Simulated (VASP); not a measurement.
Runs of VASP 6.6.1 on ScPt. Symmetry: Pm-3m, No. 221, cubic system. Conventional cell: a = 3.270 Å, b = 3.270 Å, c = 3.270 Å, α = 90.00°, β = 90.00°, γ = 90.00°. Sc (site symmetry m-3m) has 8 Pt at 2.83 Å as nearest neighbours. Around Pt (site symmetry m-3m) lie 8 Sc at 2.83 Å. 

```csv
k mesh,mesh quality,gap on the mesh (eV),pressure (GPa)
14 × 14 × 14,not flagged,none,2.7
4 × 4 × 4,coarse,none,3.4
6 × 6 × 6,not flagged,none,(a)
"12 × 12 × 12, shifted",not flagged,none,2.6
```

Alike in all rows: task single point; level r2SCAN; potentials or basis VASP PAW PBE potentials, release 64 (Sc_sv, Pt); no spin polarisation; cell as given; cutoff (eV) 520; smearing gaussian 0.1 eV.

Fill in the values left out.

(a) 2.0.

Caveats: some runs use coarse meshes; the PAW data sets were made with another functional, which shifts forces and pressure a little.

A k mesh can miss the band edges, and the runs leave out spin-orbit coupling on Pt.

A gap of «none» marks a metal or a gap under the smearing width.

Cost: 4 timed runs behind this (r2SCAN single point; inputs of 2 atoms) needed 15 to 79 s of wall time each, on one MPI rank of Intel Xeon Platinum 8488C (Sapphire Rapids). Launch command: `mpirun -np 1 vasp_std > vasp.out`. The hosts were shared with other jobs.
